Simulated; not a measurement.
**Ga: the effect of functional**

Ga:

```
CELL_PARAMETERS angstrom
1.47844 -4.14473 0.00000
1.47844 4.14473 0.00000
0.00000 0.00000 3.23217
ATOMIC_POSITIONS crystal
Ga 0.13300 0.86700 0.75000
Ga 0.86700 0.13300 0.25000
```

This isn't the form of Ga at room conditions, which is orthorhombic.

The cell isn't the ideal one: volume scaled by 1.06.

Alike in all runs:

| Property | Result |
| --- | --- |
| Program | unnamed code |
| Task | single point |
| Potentials or basis | all-electron LAPW, scalar-relativistic |
| Basis error allowed | 0.001 eV/atom |
| k mesh | 10 × 10 × 8 |
| Occupations | fermi-dirac, width 0.05 eV |
| Spin | no spin polarisation |

Question: One run gave: pressure -6.2 GPa; largest force 0.17 eV/Å. Which functional did it use?
A. LDA
B. PBEsol
C. r2SCAN

Answer: A.

| functional | cutoff | pressure (GPa) | largest force (eV/Å) |
| --- | --- | --- | --- |
| LDA | 246 eV (chosen from the basis error) | -6.2 | 0.17 |
| PBEsol | 245 eV (chosen from the basis error) | -4.6 | 0.19 |
| r2SCAN | 245 eV (chosen from the basis error) | -4.3 | 0.23 |

Runs at the PBE level aren't shown here.

Wall-clock times with 2 atoms in the input: LDA single point, 24 s; PBEsol single point, 32 s; r2SCAN single point, 36 s. They ran on one thread of AMD EPYC 7R43 (Zen 3). Each time covers all that its run computed. The hosts were shared, and the program was a development build.
